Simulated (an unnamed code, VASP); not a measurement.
**ZnSe (F-43m): VASP beside the unnamed code**

One calculation is typed for both programs; each brings its own data sets. How far apart do they land? The cell is taken from a series of runs on this material, whose earlier steps may have relaxed, scaled, displaced or heated it; both programs get it as it stands.

Calculated with the unnamed code; plane waves, with VASP 6.6.1 beside it; PBEsol and r2SCAN.

### Step 1. The structure

Symmetry: F-43m, No. 216, cubic system. Conventional cell: a = 5.665 Å, b = 5.665 Å, c = 5.665 Å, α = 90.00°, β = 90.00°, γ = 90.00°. Nearest to Zn lie 4 Se at 2.45 Å. Se has 4 Zn at 2.45 Å nearest. Farther neighbours and most contacts between anions are not listed. That group holds within 0.01 Å; judged at 0.001 Å it is R3m (No. 160).

Structure file:

```
Zn Se
1.0
     0.00000    2.83244    2.83244
     2.83244    0.00000    2.83244
     2.83244    2.83244    0.00000
Zn Se
1 1
Direct
  0.00022 0.00022 0.00022
  0.24978 0.24978 0.24978
```

### Step 2. VASP: single point, PBEsol, pair 1

With cell and atoms fixed, the geometry can't cause a difference; cores, projectors, grids and the points listed under the comparison can.

Lines of VASP's logs that name or quote its potential files are left out.

INCAR reads:

```
SYSTEM = ZnSe
PREC = Accurate
ENCUT = 400
EDIFF = 1E-06
NELM = 120
ISMEAR = -1
SIGMA = 0.01
LREAL = .FALSE.
ALGO = Normal
GGA = PS
NBANDS = 15
LORBIT = 11
LWAVE = .FALSE.
LCHARG = .FALSE.
ISIF = 2
ISYM = 2
LASPH = .TRUE.
GGA_COMPAT = .FALSE.
EFERMI = MIDGAP
KPAR = 8
```

POSCAR reads:

```
ZnSe
1.0
    0.0000000000      2.8324425000      2.8324425000
    2.8324425000      0.0000000000      2.8324425000
    2.8324425000      2.8324425000      0.0000000000
Zn Se
1 1
Direct
    0.0002183280      0.0002183280      0.0002183280
    0.2497816720      0.2497816720      0.2497816720
```

KPOINTS reads:

```
Points of the shifted mesh
216
Reciprocal
 0.0833333333  0.0833333333  0.0833333333 1
 0.0833333333  0.0833333333  0.2500000000 1
 0.0833333333  0.0833333333  0.4166666667 1
 0.0833333333  0.0833333333  0.5833333333 1
 0.0833333333  0.0833333333  0.7500000000 1
 0.0833333333  0.0833333333  0.9166666667 1
 0.0833333333  0.2500000000  0.0833333333 1
 0.0833333333  0.2500000000  0.2500000000 1
 0.0833333333  0.2500000000  0.4166666667 1
 0.0833333333  0.2500000000  0.5833333333 1
 0.0833333333  0.2500000000  0.7500000000 1
 0.0833333333  0.2500000000  0.9166666667 1
 0.0833333333  0.4166666667  0.0833333333 1
 0.0833333333  0.4166666667  0.2500000000 1
 0.0833333333  0.4166666667  0.4166666667 1
 0.0833333333  0.4166666667  0.5833333333 1
 0.0833333333  0.4166666667  0.7500000000 1
 0.0833333333  0.4166666667  0.9166666667 1
 0.0833333333  0.5833333333  0.0833333333 1
 0.0833333333  0.5833333333  0.2500000000 1
 0.0833333333  0.5833333333  0.4166666667 1
 0.0833333333  0.5833333333  0.5833333333 1
 0.0833333333  0.5833333333  0.7500000000 1
 0.0833333333  0.5833333333  0.9166666667 1
 0.0833333333  0.7500000000  0.0833333333 1
 0.0833333333  0.7500000000  0.2500000000 1
 0.0833333333  0.7500000000  0.4166666667 1
 0.0833333333  0.7500000000  0.5833333333 1
 0.0833333333  0.7500000000  0.7500000000 1
 0.0833333333  0.7500000000  0.9166666667 1
 0.0833333333  0.9166666667  0.0833333333 1
 0.0833333333  0.9166666667  0.2500000000 1
 0.0833333333  0.9166666667  0.4166666667 1
 0.0833333333  0.9166666667  0.5833333333 1
 0.0833333333  0.9166666667  0.7500000000 1
 0.0833333333  0.9166666667  0.9166666667 1
 0.2500000000  0.0833333333  0.0833333333 1
 0.2500000000  0.0833333333  0.2500000000 1
 0.2500000000  0.0833333333  0.4166666667 1
 0.2500000000  0.0833333333  0.5833333333 1
 0.2500000000  0.0833333333  0.7500000000 1
 0.2500000000  0.0833333333  0.9166666667 1
 0.2500000000  0.2500000000  0.0833333333 1
 0.2500000000  0.2500000000  0.2500000000 1
 0.2500000000  0.2500000000  0.4166666667 1
 0.2500000000  0.2500000000  0.5833333333 1
 0.2500000000  0.2500000000  0.7500000000 1
 0.2500000000  0.2500000000  0.9166666667 1
 0.2500000000  0.4166666667  0.0833333333 1
 0.2500000000  0.4166666667  0.2500000000 1
 0.2500000000  0.4166666667  0.4166666667 1
 0.2500000000  0.4166666667  0.5833333333 1
 0.2500000000  0.4166666667  0.7500000000 1
 0.2500000000  0.4166666667  0.9166666667 1
 0.2500000000  0.5833333333  0.0833333333 1
 0.2500000000  0.5833333333  0.2500000000 1
 0.2500000000  0.5833333333  0.4166666667 1
 0.2500000000  0.5833333333  0.5833333333 1
 0.2500000000  0.5833333333  0.7500000000 1
 0.2500000000  0.5833333333  0.9166666667 1
 0.2500000000  0.7500000000  0.0833333333 1
 0.2500000000  0.7500000000  0.2500000000 1
 0.2500000000  0.7500000000  0.4166666667 1
 0.2500000000  0.7500000000  0.5833333333 1
 0.2500000000  0.7500000000  0.7500000000 1
 0.2500000000  0.7500000000  0.9166666667 1
 0.2500000000  0.9166666667  0.0833333333 1
 0.2500000000  0.9166666667  0.2500000000 1
 0.2500000000  0.9166666667  0.4166666667 1
 0.2500000000  0.9166666667  0.5833333333 1
 0.2500000000  0.9166666667  0.7500000000 1
 0.2500000000  0.9166666667  0.9166666667 1
 0.4166666667  0.0833333333  0.0833333333 1
 0.4166666667  0.0833333333  0.2500000000 1
 0.4166666667  0.0833333333  0.4166666667 1
 0.4166666667  0.0833333333  0.5833333333 1
 0.4166666667  0.0833333333  0.7500000000 1
 0.4166666667  0.0833333333  0.9166666667 1
 0.4166666667  0.2500000000  0.0833333333 1
 0.4166666667  0.2500000000  0.2500000000 1
 0.4166666667  0.2500000000  0.4166666667 1
 0.4166666667  0.2500000000  0.5833333333 1
 0.4166666667  0.2500000000  0.7500000000 1
 0.4166666667  0.2500000000  0.9166666667 1
 0.4166666667  0.4166666667  0.0833333333 1
 0.4166666667  0.4166666667  0.2500000000 1
 0.4166666667  0.4166666667  0.4166666667 1
 0.4166666667  0.4166666667  0.5833333333 1
 0.4166666667  0.4166666667  0.7500000000 1
 0.4166666667  0.4166666667  0.9166666667 1
 0.4166666667  0.5833333333  0.0833333333 1
 0.4166666667  0.5833333333  0.2500000000 1
 0.4166666667  0.5833333333  0.4166666667 1
 0.4166666667  0.5833333333  0.5833333333 1
 0.4166666667  0.5833333333  0.7500000000 1
 0.4166666667  0.5833333333  0.9166666667 1
 0.4166666667  0.7500000000  0.0833333333 1
 0.4166666667  0.7500000000  0.2500000000 1
 0.4166666667  0.7500000000  0.4166666667 1
 0.4166666667  0.7500000000  0.5833333333 1
 0.4166666667  0.7500000000  0.7500000000 1
 0.4166666667  0.7500000000  0.9166666667 1
 0.4166666667  0.9166666667  0.0833333333 1
 0.4166666667  0.9166666667  0.2500000000 1
 0.4166666667  0.9166666667  0.4166666667 1
 0.4166666667  0.9166666667  0.5833333333 1
 0.4166666667  0.9166666667  0.7500000000 1
 0.4166666667  0.9166666667  0.9166666667 1
 0.5833333333  0.0833333333  0.0833333333 1
 0.5833333333  0.0833333333  0.2500000000 1
 0.5833333333  0.0833333333  0.4166666667 1
 0.5833333333  0.0833333333  0.5833333333 1
 0.5833333333  0.0833333333  0.7500000000 1
 0.5833333333  0.0833333333  0.9166666667 1
 0.5833333333  0.2500000000  0.0833333333 1
 0.5833333333  0.2500000000  0.2500000000 1
 0.5833333333  0.2500000000  0.4166666667 1
 0.5833333333  0.2500000000  0.5833333333 1
 0.5833333333  0.2500000000  0.7500000000 1
 0.5833333333  0.2500000000  0.9166666667 1
 0.5833333333  0.4166666667  0.0833333333 1
 0.5833333333  0.4166666667  0.2500000000 1
 0.5833333333  0.4166666667  0.4166666667 1
 0.5833333333  0.4166666667  0.5833333333 1
 0.5833333333  0.4166666667  0.7500000000 1
 0.5833333333  0.4166666667  0.9166666667 1
 0.5833333333  0.5833333333  0.0833333333 1
 0.5833333333  0.5833333333  0.2500000000 1
 0.5833333333  0.5833333333  0.4166666667 1
 0.5833333333  0.5833333333  0.5833333333 1
 0.5833333333  0.5833333333  0.7500000000 1
 0.5833333333  0.5833333333  0.9166666667 1
 0.5833333333  0.7500000000  0.0833333333 1
 0.5833333333  0.7500000000  0.2500000000 1
 0.5833333333  0.7500000000  0.4166666667 1
 0.5833333333  0.7500000000  0.5833333333 1
 0.5833333333  0.7500000000  0.7500000000 1
 0.5833333333  0.7500000000  0.9166666667 1
 0.5833333333  0.9166666667  0.0833333333 1
 0.5833333333  0.9166666667  0.2500000000 1
 0.5833333333  0.9166666667  0.4166666667 1
 0.5833333333  0.9166666667  0.5833333333 1
 0.5833333333  0.9166666667  0.7500000000 1
 0.5833333333  0.9166666667  0.9166666667 1
 0.7500000000  0.0833333333  0.0833333333 1
 0.7500000000  0.0833333333  0.2500000000 1
 0.7500000000  0.0833333333  0.4166666667 1
 0.7500000000  0.0833333333  0.5833333333 1
 0.7500000000  0.0833333333  0.7500000000 1
 0.7500000000  0.0833333333  0.9166666667 1
 0.7500000000  0.2500000000  0.0833333333 1
 0.7500000000  0.2500000000  0.2500000000 1
 0.7500000000  0.2500000000  0.4166666667 1
 0.7500000000  0.2500000000  0.5833333333 1
 0.7500000000  0.2500000000  0.7500000000 1
 0.7500000000  0.2500000000  0.9166666667 1
 0.7500000000  0.4166666667  0.0833333333 1
 0.7500000000  0.4166666667  0.2500000000 1
 0.7500000000  0.4166666667  0.4166666667 1
 0.7500000000  0.4166666667  0.5833333333 1
 0.7500000000  0.4166666667  0.7500000000 1
 0.7500000000  0.4166666667  0.9166666667 1
 0.7500000000  0.5833333333  0.0833333333 1
 0.7500000000  0.5833333333  0.2500000000 1
 0.7500000000  0.5833333333  0.4166666667 1
 0.7500000000  0.5833333333  0.5833333333 1
 0.7500000000  0.5833333333  0.7500000000 1
 0.7500000000  0.5833333333  0.9166666667 1
 0.7500000000  0.7500000000  0.0833333333 1
 0.7500000000  0.7500000000  0.2500000000 1
 0.7500000000  0.7500000000  0.4166666667 1
 0.7500000000  0.7500000000  0.5833333333 1
 0.7500000000  0.7500000000  0.7500000000 1
 0.7500000000  0.7500000000  0.9166666667 1
 0.7500000000  0.9166666667  0.0833333333 1
 0.7500000000  0.9166666667  0.2500000000 1
 0.7500000000  0.9166666667  0.4166666667 1
 0.7500000000  0.9166666667  0.5833333333 1
 0.7500000000  0.9166666667  0.7500000000 1
 0.7500000000  0.9166666667  0.9166666667 1
 0.9166666667  0.0833333333  0.0833333333 1
 0.9166666667  0.0833333333  0.2500000000 1
 0.9166666667  0.0833333333  0.4166666667 1
 0.9166666667  0.0833333333  0.5833333333 1
 0.9166666667  0.0833333333  0.7500000000 1
 0.9166666667  0.0833333333  0.9166666667 1
 0.9166666667  0.2500000000  0.0833333333 1
 0.9166666667  0.2500000000  0.2500000000 1
 0.9166666667  0.2500000000  0.4166666667 1
 0.9166666667  0.2500000000  0.5833333333 1
 0.9166666667  0.2500000000  0.7500000000 1
 0.9166666667  0.2500000000  0.9166666667 1
 0.9166666667  0.4166666667  0.0833333333 1
 0.9166666667  0.4166666667  0.2500000000 1
 0.9166666667  0.4166666667  0.4166666667 1
 0.9166666667  0.4166666667  0.5833333333 1
 0.9166666667  0.4166666667  0.7500000000 1
 0.9166666667  0.4166666667  0.9166666667 1
 0.9166666667  0.5833333333  0.0833333333 1
 0.9166666667  0.5833333333  0.2500000000 1
 0.9166666667  0.5833333333  0.4166666667 1
 0.9166666667  0.5833333333  0.5833333333 1
 0.9166666667  0.5833333333  0.7500000000 1
 0.9166666667  0.5833333333  0.9166666667 1
 0.9166666667  0.7500000000  0.0833333333 1
 0.9166666667  0.7500000000  0.2500000000 1
 0.9166666667  0.7500000000  0.4166666667 1
 0.9166666667  0.7500000000  0.5833333333 1
 0.9166666667  0.7500000000  0.7500000000 1
 0.9166666667  0.7500000000  0.9166666667 1
 0.9166666667  0.9166666667  0.0833333333 1
 0.9166666667  0.9166666667  0.2500000000 1
 0.9166666667  0.9166666667  0.4166666667 1
 0.9166666667  0.9166666667  0.5833333333 1
 0.9166666667  0.9166666667  0.7500000000 1
 0.9166666667  0.9166666667  0.9166666667 1
```

PAW data sets: Zn and Se (PBE family, release 64).

Launch:

```sh
$ mpirun -np 8 vasp_std
```

Numbers of over 12 decimals in the logs are rounded to 6 here.

What it wrote:

```text
[banner, memory and clock lines left out]
running    8 mpi-ranks, on    1 nodes
 distrk:  each k-point on    1 cores,    8 groups
 distr:  one band on    1 cores,    1 groups

 POSCAR found type information on POSCAR ZnSe
 POSCAR found :  2 types and       2 ions
|                                                                             |
|           W    W    AA    RRRRR   N    N  II  N    N   GGGG   !!!           |
|           W    W   A  A   R    R  NN   N  II  NN   N  G    G  !!!           |
|           W    W  A    A  R    R  N N  N  II  N N  N  G       !!!           |
|           W WW W  AAAAAA  RRRRR   N  N N  II  N  N N  G  GGG   !            |
|           WW  WW  A    A  R   R   N   NN  II  N   NN  G    G                |
|           W    W  A    A  R    R  N    N  II  N    N   GGGG   !!!           |
|                                                                             |
|     For optimal performance we recommend to set                             |
|       NCORE = 2 up to number-of-cores-per-socket                            |
|     NCORE specifies how many cores store one orbital (NPAR=cpu/NCORE).      |
|     This setting can greatly improve the performance of VASP for DFT.       |
|     The default, NCORE=1 might be grossly inefficient on modern             |
|     multi-core architectures or massively parallel machines. Do your        |
|     Unfortunately you need to use the default for GW and RPA                |
|     calculations (for HF NCORE is supported but not extensively tested      |
|     yet).                                                                   |
|                                                                             |

|                                                                             |
|               ----> ADVICE to this user running VASP <----                  |
|                                                                             |
|     You enforced a specific xc type in the INCAR file but a different       |
|     [... a line on the potential file left out ...]
|     I HOPE YOU KNOW WHAT YOU ARE DOING!                                     |
|                                                                             |

 LDA part: xc-table for (Slater+PW92), standard interpolation
 POSCAR, INCAR and KPOINTS ok, starting setup
 FFT: planning ... GRIDC
 FFT: planning ... GRID_SOFT
 FFT: planning ... GRID
 WAVECAR not read
 entering main loop
       N       E                     dE             d eps       ncg     rms          rms(c)
DAV:   1     0.776130537202E+02    0.77613E+02   -0.76473E+03  6503   0.114E+03
DAV:   2    -0.239516350343E+01   -0.80008E+02   -0.75738E+02  7257   0.232E+02
DAV:   3    -0.703938091240E+01   -0.46442E+01   -0.46277E+01  7845   0.583E+01
DAV:   4    -0.707425630863E+01   -0.34875E-01   -0.34871E-01  7908   0.545E+00
DAV:   5    -0.707442586989E+01   -0.16956E-03   -0.16956E-03  8139   0.345E-01    0.468E+00
DAV:   6    -0.679219356170E+01    0.28223E+00   -0.66568E-01  8730   0.288E+01    0.365E+00
DAV:   7    -0.677342677348E+01    0.18767E-01   -0.17111E-01  7418   0.405E+00    0.159E+00
DAV:   8    -0.677090785794E+01    0.25189E-02   -0.40447E-03  8601   0.676E-01    0.428E-01
DAV:   9    -0.677071131388E+01    0.19654E-03   -0.84237E-04  7803   0.305E-01    0.649E-02
DAV:  10    -0.677076811627E+01   -0.56802E-04   -0.19588E-04  7992   0.169E-01    0.216E-02
DAV:  11    -0.677075848601E+01    0.96303E-05   -0.34229E-05  8880   0.844E-02    0.378E-03
DAV:  12    -0.677075885153E+01   -0.36552E-06   -0.54964E-06  7838   0.163E-02
   1 F= -.67707589E+01 E0= -.67707589E+01  d E =0.000000E+00
```

Parts of OUTCAR (step 2):

```text
ion  position               nearest neighbor table
   1  0.000  0.000  0.000-   2 2.45   2 2.45   2 2.45   2 2.45
   2  0.250  0.250  0.250-   1 2.45   1 2.45   1 2.45   1 2.45

  LATTYP: Found a face centered cubic cell.
 ALAT       =     5.6648850000

 Subroutine GETGRP returns: Found  6 space group operations
 (whereof  6 operations were pure point group operations)

The static configuration has the point symmetry C_3v.

   k-points           NKPTS =    216   k-points in BZ     NKDIM =    216   number of bands    NBANDS=     15

   dimension x,y,z NGX =    28 NGY =   28 NGZ =   28
   dimension x,y,z NGXF=    56 NGYF=   56 NGZF=   56

   ENCUT  =  400.0 eV  29.40 Ry    5.42 a.u.   6.53  6.53  6.53*2*pi/ulx,y,z

   NELECT =      18.0000    total number of electrons

 k-points in reciprocal lattice and weights: Points of the shifted mesh
   0.08333333  0.08333333  0.08333333       0.005
   0.08333333  0.08333333  0.25000000       0.005
   0.08333333  0.08333333  0.41666667       0.005
   0.08333333  0.08333333  0.58333333       0.005
   0.08333333  0.08333333  0.75000000       0.005
   0.08333333  0.08333333  0.91666667       0.005
   0.08333333  0.25000000  0.08333333       0.005
   0.08333333  0.25000000  0.25000000       0.005
   0.08333333  0.25000000  0.41666667       0.005
[...]
0.91666667  0.91666667  0.75000000       0.005
   0.91666667  0.91666667  0.91666667       0.005

 average (electrostatic) potential at core
       1 -36.9186       2 -55.9280

 E-fermi :   2.3701

 k-point     1 :       0.0833    0.0833    0.0833
  band No.  band energies     occupation
    ...
      5      -4.6853      2.00000
      6      -4.6853      2.00000
      7       0.7217      2.00000
      8       1.4307      2.00000
      9       1.4307      2.00000
     10       3.3095      0.00000
     11       7.1598      0.00000
     12       7.3533      0.00000
     13       7.3533      0.00000
     14      11.7047      0.00000
    ...

 k-point     2 :       0.0833    0.0833    0.2500
  band No.  band energies     occupation
    ...
      5      -4.6942      2.00000
      6      -4.6781      2.00000
      7      -0.9156      2.00000
      8       0.7017      2.00000
      9       1.2658      2.00000
     10       4.4132      0.00000
     11       7.1222      0.00000
     12       7.6639      0.00000
     13       8.1330      0.00000
     14      11.2002      0.00000
    ...

 k-point     3 :       0.0833    0.0833    0.4167
  band No.  band energies     occupation
    ...
      5      -4.6842      2.00000
      6      -4.6617      2.00000
      7      -2.8699      2.00000
      8       0.2494      2.00000
      9       0.8028      2.00000
     10       4.4606      0.00000
     11       7.7467      0.00000
     12       7.9452      0.00000
     13       9.1166      0.00000
     14      12.0917      0.00000
    ...

  Total       -0.2974263     -0.2974263     -0.2974263      0.0012502      0.0012502      0.0012502
  in kB      -10.4851969    -10.4851969    -10.4851969      0.0440723      0.0440723      0.0440723
  external PRESSURE =     -10.4851969 kB  Pullay stress =       0.0000000 kB

  energy-cutoff  :      400.00
  volume of cell :       45.45
      direct lattice vectors                 reciprocal lattice vectors
     0.000000000  2.832442500  2.832442500    -0.176526090  0.176526090  0.176526090
     2.832442500  0.000000000  2.832442500     0.176526090 -0.176526090  0.176526090
     2.832442500  2.832442500  0.000000000     0.176526090  0.176526090 -0.176526090

 POSITION                                       TOTAL-FORCE (eV/Angst)
 -----------------------------------------------------------------------------------
      0.00124      0.00124      0.00124        -0.012661     -0.012661     -0.012661
      1.41498      1.41498      1.41498         0.012661      0.012661      0.012661
 -----------------------------------------------------------------------------------
    total drift:                               -0.000149     -0.000149     -0.000149

  FREE ENERGIE OF THE ION-ELECTRON SYSTEM (eV)
  ---------------------------------------------------
  free  energy   TOTEN  =        -6.7707588515 eV

  energy  without entropy=       -6.7707588515  energy(sigma->0) =       -6.77075885

 total charge
# of ion       s       p       d       tot
------------------------------------------
    1        0.539   0.452   9.783  10.773
    2        1.438   2.411   0.031   3.880
--------------------------------------------------
tot          1.977   2.863   9.814  14.654

[... 3 further parts left out ...]
```

The run ends at a pressure of -1.05 GPa, with forces up to 0.022 eV/Å.

(Continued in part 2 of 2.)

[Lines on the potential files, build, host, timing and source positions are cut from VASP's logs without a mark.]

[Logs are printed without paths, hosts, clocks, repeated set-up lines and the standing remarks that a program may print on its own settings, such as how far it seeks lower states.]

[Hosts, paths, dates, database ids (printed as entryN), source tags and the programs' standing remarks are cut or masked in the printed files.]

[VASP runs that did not converge can be left out without a line of their own.]
